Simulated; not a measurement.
Crystal: Ta2C.

```
Ta C
1.0
     3.10590    0.00000    0.00000
    -1.55295    2.68979    0.00000
     0.00000    0.00000    4.94640
Ta C
2 1
Cartesian
  1.5530 0.8966 3.6999
  0.0000 1.7932 1.2465
  0.0000 0.0000 0.0000
```

| Quantity | Value |
| --- | --- |
| Program | unnamed code |
| Task | single point |
| Functional | PBE |
| Potentials or basis | all-electron LAPW, scalar-relativistic |
| Cutoff | 343 eV (chosen from the basis error) |
| Basis error allowed | 0.001 eV/atom |
| k mesh | 10 × 10 × 6 |
| Occupations | fermi-dirac, width 0.05 eV |
| Spin | no spin polarisation |

On this cell: pressure 4.0 GPa; largest force 0.198 eV/Å; band gap on the k mesh none (metal or under the smearing width).

The same run follows on a disturbed copy (atoms moved at random, drawn with an rms of 0.05 Å):

```
CELL_PARAMETERS angstrom
3.10590 0.00000 0.00000
-1.55295 2.68979 0.00000
0.00000 0.00000 4.94640
ATOMIC_POSITIONS crystal
Ta 0.67865 0.34142 0.75177
Ta 0.32986 0.66621 0.25917
C 0.01100 0.99955 0.00600
```

Problem. What changes?

Solution. The energy (extrapolated to zero smearing) moves by +3.8 meV/atom; pressure 3.6 GPa; largest force 0.549 eV/Å; band gap on the k mesh none (metal or under the smearing width).

Forces on the atoms (eV/Å):
```
Ta   0.067 -0.224  0.067
Ta   0.430  0.000 -0.014
C   -0.498  0.224 -0.054
```

Stress tensor (GPa, compression positive):
```
4.03 0.03 0.98
0.03 3.91 0.58
0.98 0.58 2.90
```

Of two timed runs behind this (PBE single point; inputs of 3 atoms), the shorter took 11 s of wall time and the longer 85 s, on 2 threads of AMD EPYC 9R45 (Zen 5). Launch command: `dft run input.yaml --threads 2 --pin off --max-ram 6144MiB --backend cpu --events-out ev --progress --plain --runs-dir out`. The hosts were shared with other jobs. The program was a development build.
